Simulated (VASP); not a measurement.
Wanted: the native input for a VASP 6.6.1 run.

- Task: single point
- Functional: PBEsol
- Potentials or basis: VASP PAW PBE potentials, release 64 (Y_sv, Sc_sv, O_h)
- Cutoff: 900 eV
- k mesh: 6 × 6 × 2
- Occupations: gaussian, width 0.02 eV
- Spin: no spin polarisation
- Further INCAR settings: ALGO = Normal; EDIFF = 1e-06; NBANDS = 51

The structure of YScO3 lies in POSCAR:

```
YScO3
1.0
    3.5489900000      0.0000000000      0.0000000000
   -1.7744900000      3.0735100000      0.0000000000
    0.0000000000      0.0000000000     12.1973200000
Y Sc O
2 2 6
Direct
    0.0000000000      0.0000000000      0.5000000000
    0.0000000000      0.0000000000      0.0000000000
    0.6666700000      0.3333300000      0.7500000000
    0.3333300000      0.6666700000      0.2500000000
    0.6666700000      0.3333300000      0.5819100000
    0.6666700000      0.3333300000      0.9180900000
    0.0000000000      0.0000000000      0.7500000000
    0.0000000000      0.0000000000      0.2500000000
    0.3333300000      0.6666700000      0.4180900000
    0.3333300000      0.6666700000      0.0819100000
```

The cell comes from a database or a generator and needn't be the stable form of this composition.

These files were run (other wordings do the same):

INCAR

```
SYSTEM = YScO3
PREC = Accurate
ENCUT = 900
EDIFF = 1E-6
ISMEAR = 0
SIGMA = 0.02
LREAL = .FALSE.
LASPH = .TRUE.
NELM = 80
ALGO = Normal
ISIF = 2
LWAVE = .FALSE.
LCHARG = .TRUE.
GGA = PS
LELF = .TRUE.
LVHAR = .TRUE.
NBANDS = 51
```

KPOINTS

```
regular mesh
0
G
  6 6 2
  0 0 0
```

Potentials or basis: VASP PAW PBE potentials, release 64 (Y_sv, Sc_sv, O_h).

Command:

```console
$ cat potpaw_PBE.64/Y_sv/POTCAR potpaw_PBE.64/Sc_sv/POTCAR potpaw_PBE.64/O_h/POTCAR > POTCAR
$ mpirun -np 1 vasp_std > vasp.out
```

Results of the run:

* Pressure: -0.2 GPa
* Largest force: 0.003 eV/Å
* Band gap on the k mesh: 3.20 eV, direct

Caveat: the cutoff is under 1.25 times the usual one of these potentials, so pressure, stress and relaxed cells hold a basis-set (Pulay) error; the PAW data sets were made with another functional, which shifts forces and pressure a little.

It took 5.2 min on 1 thread of Intel(R) Xeon(R) 6975P-C (Granite Rapids), on a shared host, peak memory 0.65 GiB.
